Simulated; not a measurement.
## MgPd₃: what symmetry allows forces and stress to be

```yaml
crystal:
  lattice:
    - [3.94855, 0.00000, -0.04231]
    - [0.00000, 4.04006, 0.00000]
    - [-0.04231, 0.00000, 4.09324]
  atoms:
    - { symbol: Mg, position: [0.00000, 0.04366, 0.00000] }
    - { symbol: Pd, position: [0.00000, 0.56683, 0.50000] }
    - { symbol: Pd, position: [0.50000, 0.48754, 0.00000] }
    - { symbol: Pd, position: [0.50000, 0.90197, 0.50000] }
```

Level of theory: DFT PBE, scalar-relativistic, plane waves, PAW.

Plane waves to 420 eV, a k mesh through Γ of 10×10×10 on the computed 4-atom cell and Gaussian smearing (0.10 eV); no spin polarisation.

This distorted cell has space group P2, with 2 operations.

Problem. Without a calculation: in which directions can each atom feel a force?

Solution. A force must be left unchanged by every operation that keeps its atom in place, so it lies in the space that those operations leave fixed. Atoms that the group maps onto each other feel forces of one size.
```tsv
atom	site symmetry	operations at the site	equivalent to atom	allowed force (Cartesian)
Mg1	2	2	1	along (0.00, 1.00, 0.00)
Pd2	2	2	2	along (0.00, 1.00, 0.00)
Pd3	2	2	3	along (0.00, 1.00, 0.00)
Pd4	2	2	4	along (0.00, 1.00, 0.00)
```

That leaves 4 independent force components of 12, tied by 1 condition that the forces sum to zero, so 3 remain. A relaxation in this cell that keeps the symmetry moves the atoms in these directions alone.

Problem. And the stress tensor?

Solution. It must be invariant under the point group, which leaves 4 independent components: yz, xy vanish.

Problem. Do the computed values obey this?

Solution. Yes. Forces (eV/Å):
```
Mg1  0.000 -0.248  0.000
Pd2  0.000 -3.184  0.000
Pd3  0.000 -0.637  0.000
Pd4  0.000  4.069  0.000
```

Stress (GPa, compression positive, xx yy zz yz xz xy): 16.14 4.40 -0.30 0.00 0.63 0.00. The program imposes the same operations on density, forces and stress, so this confirms the analysis and is no independent test of the calculation.

Run time: the PBE single point behind this (4 atoms in its input) took 56 s (wall time) on one thread (processor not recorded). The command was `dft run input.yaml --threads 1 --pin off --max-ram 1331MiB --backend cpu --events-out ev --progress --plain --runs-dir out`. The program was a development build.
